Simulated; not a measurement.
# Does CaMg3O4 in Pm-3m form from CaO and MgO?

Plane-wave DFT with scalar-relativistic PAW potentials, cutoff 420 eV, Γ-centred meshes chosen by cell and gap, Gaussian smearing with energies taken to zero width. Every cell was relaxed (cell and atoms) in a run of its own, within the symmetry of its start. Functional: PBEsol.

The ternary relaxed to Pm-3m, 8 atoms in the computed cell, a = 4.399 Å; sites (symmetry × multiplicity) Ca m-3m × 1, Mg 4/mm.m × 3, O 4/mm.m × 3 + m-3m × 1.

Total energies hold large constants for each element; a whole number of eV per atom of each element is taken off below, which cancels in a balanced reaction.

| compound | lowest structure computed | structures tried | V (Å³/atom) | gap on mesh (eV) | E (eV per formula unit, common shift removed) |
| --- | --- | --- | --- | --- | --- |
| CaMg3O4 | Pm-3m | 1 | 10.64 | 3.50 | -22.6790 |
| CaO | Fm-3m | 1 | 13.54 | 3.54 | -6.1049 |
| MgO | Fm-3m | 4 | 9.35 | 4.62 | -5.8714 |

Task: Balance the reaction and work out its energy at 0 K.

Result: The balance is CaO + 3 MgO → CaMg3O4. ΔE = 1.040 eV per formula unit, 130 meV/atom, and the volume changes by 2.3 %. This form of the ternary lies above these binaries, so at 0 K it is at best metastable, by at least this much. Against the elements it is bound by 2.71 eV/atom, 21 times the size of this reaction energy: the binaries together are bound more strongly still, and stability is decided by the small difference. A lower form of a binary that wasn't tried would raise the value, and a lower form of the ternary would lower it.

Cost: 6 timed runs behind this took 0.71 to 8.3 s of wall time each (median 4.8 s), on 1 to 4 threads of various AMD EPYC, Arm Neoverse and Intel Xeon processors (where recorded). Launch command of the longest: `dft run input.yaml --threads 4 --pin off --max-ram 8192MiB --backend cpu --events-out ev --progress --plain --runs-dir out`. Some hosts were shared with other jobs. The program was a development build.
